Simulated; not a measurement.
# MoW (Cmmm): a series of runs

Runs on MoW. Level: r2SCAN. Tasks: single point, equation of state.

Program: an electronic-structure code. These are calculated values, not measurements. Logs are shortened: lines on timing, memory, paths and dates and some standing lists are left out, and cuts for length are marked.

## (1) The structure

The structure is orthorhombic, space group Cmmm (No. 65). Conventional cell: a = 3.159 Å, b = 4.469 Å, c = 4.487 Å, α = 90.00°, β = 90.00°, γ = 90.00°. W (site symmetry mmm) is surrounded by 4 W at 2.74 Å and 4 Mo at 2.74 Å. Around Mo (site symmetry mmm) lie 4 Mo at 2.74 Å and 4 W at 2.74 Å.

The cell comes from a database or a generator and needn't be the stable form of this composition.

## (2) Single point, r2SCAN, 14.88 Å³/atom (volume scaled by 0.94)

input.yaml

```yaml
crystal:
  lattice:
    - [1.5470433947, -2.1886886452, 0.0]
    - [1.5470433947, 2.1886886452, 0.0]
    - [0.0, 0.0, 4.395005197]
  atoms:
    - { symbol: W, position: [0.5, 0.5, 0.5] }
    - { symbol: Mo, position: [0.0, 0.0, 0.0] }
hamiltonian:
  xc: r2scan
  pseudopotentials: { kind: paw }
kpoints:
  mp_grid: { grid: [10, 10, 6] }
scf:
  occupations: { method: fermi_dirac, width: 0.05 }
output:
  forces: true
  stress: true
  eigenvalues: true
```

Potentials or basis: built-in PAW.

On the command line:

```console
$ dft run input.yaml --threads 2 --pin off --max-ram 5632MiB --backend cpu --events-out ev --progress --plain --runs-dir out
```

What it wrote:

```text
Warning: RAYON_NUM_THREADS=2 ignored (pool sized by the plan → 2); use --threads N
Engine: dft, x86_64-unknown-linux-gnu
Pseudopotentials: kind: paw
Pseudopotential: W, paw, valence charge 14, recommended cutoff 500 eV (meta_gga), W.paw
Pseudopotential: Mo, paw, valence charge 14, recommended cutoff 500 eV (meta_gga), Mo.paw
Functional definition: r2SCAN
  parameter k0 = 0.174
  parameter k1 = 0.065
  parameter a1 = 4.9479
  exchange = r2scan_x(k0 = k0, k1 = k1, a1 = a1)
  correlation = r2scan_c
Crystal: 2 atoms, lattice volume = 29.763 Å³
Basis set: ecut = 500 eV, 755 PW (Γ), exchange–correlation on 80×80×144 points (64 copies of the dense FFT grid, shifted against one another)
Bands: 18, of which v1, the nominal top of the filled ones, is band 14 counted from 1 (13 counted from 0)
Symmetry: 8 space group operations
Space group: Cmmm (ITA 65), of the structure as read, at distance tolerance 3.1e-5 Å
k-points: 124 of 600
Non-local potential: W, projectors of the file, l = 0: 3, l = 1: 2, l = 2: 2, l = 3: 1
Non-local potential: Mo, projectors of the file, l = 0: 3, l = 1: 2, l = 2: 2, l = 3: 1
PAW form: soft (Blöchl's): semilocal exchange-correlation on the pseudo side does not see the compensation charge
PAW frozen core: W, regenerated for the run's functional (the file was generated under x = pbe(κ = 0.804, μ = 0.2195149727645171), c = pbe(β = 0.06672455060314922))
PAW frozen core: Mo, regenerated for the run's functional (the file was generated under x = pbe(κ = 0.804, μ = 0.2195149727645171), c = pbe(β = 0.06672455060314922))
PAW one-centre angular grid: W, 590 points (default); XC on 160 Gauss nodes
PAW one-centre angular grid: Mo, 590 points (default); XC on 160 Gauss nodes
Initial density: superposition of atomic densities (neutral atoms: chi_scale 0, normalization atom), corrected by the library's trained network
Initial wavefunctions: pseudopotential atomic-orbital guess
Functional: x = r2scan, c = r2scan; τ floored in thin density (d = 2e-4 eV/Å³)
SCF iter   1: F=—  HF=-15364.766798 eV  |F-HF|=—  |Δ(HF+E_count)|=         —  Δρ=1.38e-2  dr2=1.30e-1  dr2_τ=9.69e-2  ethr=1.77e-3  ⟨swp⟩=5.5  Hψ=10727  notcnv=0
preconditioner: auto → none  [metal: Δε(μ)=0.027 eV  Ē_g=5.859 eV  σ=0.050 eV  W_gap=0.13  n_scr=6 (ndim 8)  ℏωp=23.6 eV  f_vac=0.000  D(μ)=1.22/eV (n_scr^D=6)  sad-step TF]
SCF iter   2: F=—  HF=-15364.775209 eV  |F-HF|=—  |Δ(HF+E_count)|=   8.41e-3  Δρ=4.15e-3  dr2=2.07e-3  dr2_τ=5.00e-3  ethr=4.65e-4  ⟨swp⟩=2.0  Hψ=3663  notcnv=0  defer=8
SCF iter   3: F=—  HF=-15364.776388 eV  |F-HF|=—  |Δ(HF+E_count)|=   1.18e-3  Δρ=2.14e-3  dr2=5.87e-4  dr2_τ=1.25e-4  ethr=7.38e-6  ⟨swp⟩=2.0  Hψ=2961  notcnv=0  defer=8
SCF iter   4: F=—  HF=-15364.776619 eV  |F-HF|=—  |Δ(HF+E_count)|=   2.32e-4  Δρ=6.38e-4  dr2=4.67e-5  dr2_τ=6.65e-6  ethr=2.10e-6  ⟨swp⟩=2.3  Hψ=2882  notcnv=0  defer=8
SCF iter   5: F=—  HF=-15364.776637 eV  |F-HF|=—  |Δ(HF+E_count)|=   1.83e-5  Δρ=1.06e-4  dr2=1.73e-6  dr2_τ=2.53e-7  ethr=1.67e-7  ⟨swp⟩=2.4  Hψ=3809  notcnv=0  defer=8
SCF iter   6: F=—  HF=-15364.776638 eV  |F-HF|=—  |Δ(HF+E_count)|=   7.60e-7  Δρ=1.99e-5  dr2=2.12e-7  dr2_τ=7.18e-9  ethr=6.16e-9  ⟨swp⟩=2.4  Hψ=3769  notcnv=0  defer=8
SCF iter   7: F=-15364.776638 eV  HF=-15364.776638 eV  |F-HF|=4.18e-9  |Δ(HF+E_count)|=  2.64e-10  Δρ=4.21e-6  dr2=6.81e-9  dr2_τ=5.96e-10  ethr=3.57e-10  ⟨swp⟩=4.5  Hψ=7109  notcnv=0
SCF 1 converged in 7 iterations: F = -15364.776638 eV  dr2 = 6.81e-9
SCF converged after 7 iterations
Free energy (F): -15364.776638 eV
Harris-Foulkes:  -15364.776638 eV  (|F-HF|=4.18e-9)
Internal energy: -15364.766153 eV  (E = F + TS)
E sigma→0 (E₀):  -15364.771395 eV
Entropy (-TS):   -0.010486 eV (-5.243 meV/atom)
Fermi energy:    23.266420 eV
--- Per-component energies (eV) ---
  E_band       = -124.640730
  E_kinetic    = 896.444795
  E_local      = -1300.959566  (includes V_loc(G=0)·N_el)
  E_nonlocal   = 143.906995
  E_hartree    = 451.446798
  E_xc         = -429.649183
  E_vxc        = -519.272944  (∫ρ·V_xc dr)
  E_paw        = -11810.847449  (= ΣΔE_a)
  E_vpaw       = -278.233378  (= ΣTr[D̂ρ^β])
  E_aug_tail   = -0.000047  (compensation charges beyond the density's cutoff)
  E_vtau       = 30.579294  (kinetic-family band-sum trace: ∫τ·v_τ [+ j·A + Jᵃ·Aᵃ] dr)
  E_ewald      = -3314.299343
  E_core_change = -0.809152  (= ΣΔE_core)
  E_smearing   = -0.010486  (= −TS)
  E_closure    = -0.000000  (closes the sum)
  Σ components = -15364.776638   (vs F -15364.776638, Δ=0.00e0)
--- Forces (eV/Å), atoms counted from 1 ---
  atom   1  W     -0.00000000     0.00000000     0.00000000
  atom   2  Mo     0.00000000     0.00000000     0.00000000
  max |Σ_I F_I| component: 6.31e-30 eV/Å
--- Stress (GPa, compression-positive) ---
       20.717455       0.000000       0.000000
        0.000000      19.633256       0.000000
        0.000000       0.000000      18.769469
  P = ⅓ Tr σ = 19.7067 GPa (197.067 kbar)
--- Band table (eV; the first three rows and the last of 124) ---
  k-point 0: bands = ["-52.6540", "-39.9096", "-16.5830", "-15.8176", "-15.5307", "-13.0676", "-12.6596", "-12.4316", "13.8820", "16.9405", "19.2663", "21.7076", "21.7097", "21.7823", "24.4560", "25.1623", "25.3593", "25.8597"]
  k-point 1: bands = ["-52.6539", "-39.9105", "-16.5376", "-15.8133", "-15.5306", "-13.1317", "-12.6669", "-12.4315", "14.2103", "17.0617", "19.3982", "21.4993", "21.6551", "22.1193", "23.5279", "25.0138", "25.3452", "25.7441"]
  k-point 2: bands = ["-52.6536", "-39.9124", "-16.4415", "-15.8046", "-15.5305", "-13.2646", "-12.6815", "-12.4314", "15.0304", "17.2814", "19.7756", "20.9744", "21.4168", "22.0439", "23.0921", "24.6096", "25.3236", "25.4256"]
  k-point 123: bands = ["-52.4819", "-39.6082", "-16.9642", "-16.3877", "-16.1256", "-13.9127", "-13.2922", "-13.0352", "17.9060", "18.2071", "19.2863", "19.3572", "22.1765", "22.5846", "23.4025", "23.5759", "28.0260", "29.6190"]
```

It took 6.1 s on 2 threads of Intel Xeon at 2.70GHz, shared host; peak memory 0.46 GiB.

What came out:

| Quantity | Value |
| --- | --- |
| Free energy | -15364.7766 eV |
| Pressure | 19.7 GPa |
| Band gap on the k mesh | none (metal or under the smearing width) |

Caveat: the PAW data sets come from PBE, with cores solved anew for the run's functional, which leaves a small shift of forces and pressure.

## (3) Single point, r2SCAN, 15.20 Å³/atom (volume scaled by 0.96)

input.yaml: that of step 2 with these lines changed.

```diff
@@ -2,5 +2,5 @@
   lattice:
-    - [1.5470433947, -2.1886886452, 0.0]
-    - [1.5470433947, 2.1886886452, 0.0]
-    - [0.0, 0.0, 4.395005197]
+    - [1.5579384254, -2.2041024533, 0.0]
+    - [1.5579384254, 2.2041024533, 0.0]
+    - [0.0, 0.0, 4.4259569576]
   atoms:
```

Potentials or basis: built-in PAW.

On the command line:

```console
$ dft run input.yaml --threads 2 --pin off --max-ram 5632MiB --backend cpu --events-out ev --progress --plain --runs-dir out
```

Wall time 6.1 s (2 threads of Intel Xeon at 2.70GHz, shared host); peak memory 0.46 GiB.

It converged, with:

| Item | Value |
| --- | --- |
| Free energy | -15364.8394 eV |
| Pressure | 12.2 GPa |
| Band gap on the k mesh | none (metal or under the smearing width) |

Caveat: the PAW data sets come from PBE, with cores solved anew for the run's functional, which leaves a small shift of forces and pressure.

## (4) Single point, r2SCAN, 15.51 Å³/atom (volume scaled by 0.98)

input.yaml: that of step 3 with these lines changed.

```diff
@@ -2,5 +2,5 @@
   lattice:
-    - [1.5579384254, -2.2041024533, 0.0]
-    - [1.5579384254, 2.2041024533, 0.0]
-    - [0.0, 0.0, 4.4259569576]
+    - [1.5686831679, -2.2193036402, 0.0]
+    - [1.5686831679, 2.2193036402, 0.0]
+    - [0.0, 0.0, 4.4564817633]
   atoms:
@@ -19 +19,5 @@
   eigenvalues: true
+  write_density: true
+  write_potential: true
+  elf: true
+  volumetric_format: npy
```

On the command line:

```console
$ dft run input.yaml --threads 2 --pin off --max-ram 5632MiB --backend cpu --events-out ev --progress --plain --runs-dir out
```

It took 7.4 s on 2 threads of Intel Xeon at 2.70GHz, shared host; peak memory 0.47 GiB.

Results (log left out):

* Free energy: -15364.8739 eV
* Pressure: 5.4 GPa
* Band gap on the k mesh: none (metal or under the smearing width)

Caveat: the PAW data sets come from PBE, with cores solved anew for the run's functional, which leaves a small shift of forces and pressure.

## (5) Single point, r2SCAN, 15.83 Å³/atom

input.yaml: that of step 4 with these lines changed.

```diff
@@ -2,5 +2,5 @@
   lattice:
-    - [1.5686831679, -2.2193036402, 0.0]
-    - [1.5686831679, 2.2193036402, 0.0]
-    - [0.0, 0.0, 4.4564817633]
+    - [1.5792827, -2.23429939, 0.0]
+    - [1.5792827, 2.23429939, 0.0]
+    - [0.0, 0.0, 4.48659404]
   atoms:
```

On the command line:

```console
$ dft run input.yaml --threads 2 --pin off --max-ram 5632MiB --backend cpu --events-out ev --progress --plain --runs-dir out
```

Run time: 6.9 s. Hardware: 2 threads of Intel Xeon at 2.70GHz, shared host; peak memory 0.46 GiB.

It converged, with:

| Property | Result |
| --- | --- |
| Free energy | -15364.8829 eV |
| Pressure | -0.7 GPa |
| Band gap on the k mesh | none (metal or under the smearing width) |

Caveat: the PAW data sets come from PBE, with cores solved anew for the run's functional, which leaves a small shift of forces and pressure.

## (6) Single point, r2SCAN, 16.15 Å³/atom (volume scaled by 1.02)

input.yaml

```yaml
crystal:
  lattice:
    - [1.5897418306, -2.2490965059, 0.0]
    - [1.5897418306, 2.2490965059, 0.0]
    - [0.0, 0.0, 4.5163074492]
  atoms:
    - { symbol: W, position: [0.5, 0.5, 0.5] }
    - { symbol: Mo, position: [0.0, 0.0, 0.0] }
hamiltonian:
  xc: r2scan
  pseudopotentials: { kind: paw }
kpoints:
  mp_grid: { grid: [10, 10, 6] }
scf:
  occupations: { method: fermi_dirac, width: 0.05 }
output:
  forces: true
  stress: true
  eigenvalues: true
```

Potentials or basis: built-in PAW.

On the command line:

```console
$ dft run input.yaml --threads 2 --pin off --max-ram 5632MiB --backend cpu --events-out ev --progress --plain --runs-dir out
```

Wall time 7.8 s (2 threads of Intel Xeon at 2.70GHz, shared host); peak memory 0.48 GiB.

The run converged. Its results:

```
Free energy            : -15364.8689 eV
Pressure               : -6.3 GPa
Band gap on the k mesh : none (metal or under the smearing width)
```

Caveat: the PAW data sets come from PBE, with cores solved anew for the run's functional, which leaves a small shift of forces and pressure.

## (7) Single point, r2SCAN, 16.46 Å³/atom (volume scaled by 1.04)

input.yaml: that of step 6 with these lines changed.

```diff
@@ -2,5 +2,5 @@
   lattice:
-    - [1.5897418306, -2.2490965059, 0.0]
-    - [1.5897418306, 2.2490965059, 0.0]
-    - [0.0, 0.0, 4.5163074492]
+    - [1.6000651188, -2.2637014379, 0.0]
+    - [1.6000651188, 2.2637014379, 0.0]
+    - [0.0, 0.0, 4.5456349427]
   atoms:
```

On the command line:

```console
$ dft run input.yaml --threads 2 --pin off --max-ram 5632MiB --backend cpu --events-out ev --progress --plain --runs-dir out
```

It took 7.4 s on 2 threads of Intel Xeon at 2.70GHz, shared host; peak memory 0.49 GiB.

The run converged. Its results:

| Quantity | Value |
| --- | --- |
| Free energy | -15364.8341 eV |
| Pressure | -11.3 GPa |
| Band gap on the k mesh | none (metal or under the smearing width) |

Caveat: the PAW data sets come from PBE, with cores solved anew for the run's functional, which leaves a small shift of forces and pressure.

## (8) Single point, r2SCAN, 16.78 Å³/atom (volume scaled by 1.06)

input.yaml: that of step 7 with these lines changed.

```diff
@@ -2,5 +2,5 @@
   lattice:
-    - [1.6000651188, -2.2637014379, 0.0]
-    - [1.6000651188, 2.2637014379, 0.0]
-    - [0.0, 0.0, 4.5456349427]
+    - [1.6102568911, -2.2781203072, 0.0]
+    - [1.6102568911, 2.2781203072, 0.0]
+    - [0.0, 0.0, 4.5745888122]
   atoms:
@@ -19 +19,5 @@
   eigenvalues: true
+  write_density: true
+  write_potential: true
+  elf: true
+  volumetric_format: npy
```

On the command line:

```console
$ dft run input.yaml --threads 2 --pin off --max-ram 5632MiB --backend cpu --events-out ev --progress --plain --runs-dir out
```

Run time: 8.3 s. Hardware: 2 threads of Intel Xeon at 2.70GHz, shared host; peak memory 0.49 GiB.

The run converged. Its results:

* Free energy: -15364.7806 eV
* Pressure: -15.8 GPa
* Band gap on the k mesh: none (metal or under the smearing width)

Caveat: the PAW data sets come from PBE, with cores solved anew for the run's functional, which leaves a small shift of forces and pressure.

## (9) Equation of state, r2SCAN

Potentials or basis: built-in PAW.

No new run: the results of the series are fitted here.

Results:

```yaml
Equilibrium_volume: 15.79 Å³/atom
Bulk_modulus_at_fixed_shape_and_positions: 294 GPa
Pressure_derivative_of_the_bulk_modulus: 4.1
```

Energy against volume, from the lowest point:
```csv
volume (Å³/atom),energy (meV/atom)
14.881,53.13
15.198,21.75
15.515,4.50
15.831,0.00
16.148,7.00
16.465,24.38
16.781,51.14
```

Caveat: the cell was scaled at fixed shape and fractional positions, which overstates the stiffness of a crystal with free parameters, most of all of layers and chains; the PAW data sets were made with another functional, which shifts forces and pressure a little.
